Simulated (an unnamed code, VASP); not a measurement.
Given: the input of a run of VASP 6.6.1 on CoO.

File INCAR:

```
PREC = Accurate
ENCUT = 520
EDIFF = 1E-7
ISMEAR = -1
SIGMA = 0.05
LREAL = F
LASPH = T
NELM = 150
ALGO = Normal
ISIF = 2
LWAVE = F
LCHARG = T
ISPIN = 2
MAGMOM = 2 0
LORBIT = 11
LMAXMIX = 4
GGA = PS
IVDW = 13
LELF = T
LVHAR = T
NBANDS = 18
```

File KPOINTS:

```
regular mesh
0
Gamma
  11 11 11
```

File POSCAR:

```
CoO
1.0
    0.0000000000      2.1595492692      2.1595492692
    2.1595492692      0.0000000000      2.1595492692
    2.1595492692      2.1595492692      0.0000000000
Co O
1 1
Direct
    0.0000000000      0.0000000000      0.0000000000
    0.5000000000      0.5000000000      0.5000000000
```

Potentials or basis: VASP PAW PBE potentials, release 64 (Co, O).

Launch:

```console
$ cat potpaw_PBE.64/Co/POTCAR potpaw_PBE.64/O/POTCAR > POTCAR
$ mpirun -np 1 vasp_std > vasp.out
```

Question: Translate it to the unnamed code. Potentials there: unnamed-code PAW.

Answer: As run (the cutoff follows the program's own potentials):

input.yaml

```yaml
crystal:
  lattice:
    - [0.0, 2.1595492692, 2.1595492692]
    - [2.1595492692, 0.0, 2.1595492692]
    - [2.1595492692, 2.1595492692, 0.0]
  atoms:
    - { symbol: Co, position: [0.0, 0.0, 0.0], spin: 2.0 }
    - { symbol: O, position: [0.5, 0.5, 0.5] }
hamiltonian:
  xc: pbesol
  pseudopotentials: { kind: paw }
  dispersion: d4
magnetization:
  spin_polarized: true
kpoints:
  mp_grid: { grid: [11, 11, 11] }
scf:
  occupations: { method: fermi_dirac, width: 0.05 }
output:
  forces: true
  stress: true
  eigenvalues: true
```

Potentials or basis: unnamed-code PAW.

The run is started by

```bash
$ dft run input.yaml --threads 2 --pin off --max-ram 5120MiB --backend cpu --events-out ev --progress --plain --runs-dir out
```

Both were run:

|  | VASP | unnamed code | unnamed code less VASP |
| --- | --- | --- | --- |
| gap on the k mesh at the Fermi level (eV) | none | none | - |
| pressure (GPa) | -18.5 | -18.1 | +0.34 |
| net moment per atom (μB) | 1.49 | 1.50 | +0.003 |
| size of the moment on the site where the two differ most (μB) | 2.60 | 2.53 | -0.067 |
| dispersion energy (meV/atom) | -153.0 | -153.0 | +0.03 |

Site moments also hang on the region over which each program counts them. A gap of «none» marks a metal or a gap that the smearing closes. The two sets of potentials don't hold the same shells in valence.

Caveats: a cell with one magnetic atom can't hold antiferromagnetic order, which such compounds often take; semilocal functionals often make such compounds metallic where correlation or magnetic order opens a gap, which also shifts bond lengths; pairwise dispersion overbinds metals, which lowers pressure and volume; so large a pressure means that the cell lies far from this level's equilibrium, or that cutoff or potentials fall short (VASP); the potentials were made for another functional, which shifts forces and pressure (VASP); the pressure holds a Pulay correction of +0.7 GPa for the finite cutoff (unnamed code); the PAW data sets come from PBE, with cores solved anew for the run's functional, which leaves a small shift of forces and pressure (unnamed code).

How long it took:

|  | VASP | unnamed code |
| --- | --- | --- |
| wall time | not given | 2 s |
| run on | 1 core | 2 threads |
| processor | Intel Xeon Platinum 8259CL (Skylake/Cascade Lake) | Intel Xeon Platinum 8488C (Sapphire Rapids) |
| launch command | `mpirun -np 1 vasp_std > vasp.out` | `dft run input.yaml --threads 2 --pin off --max-ram 5120MiB --backend cpu --events-out ev --progress --plain --runs-dir out` |

Each run was timed once on a host shared with other jobs, which can slow it. A time includes anything else that the run computed. The unnamed code was a development build. These times show the scale of the cost.
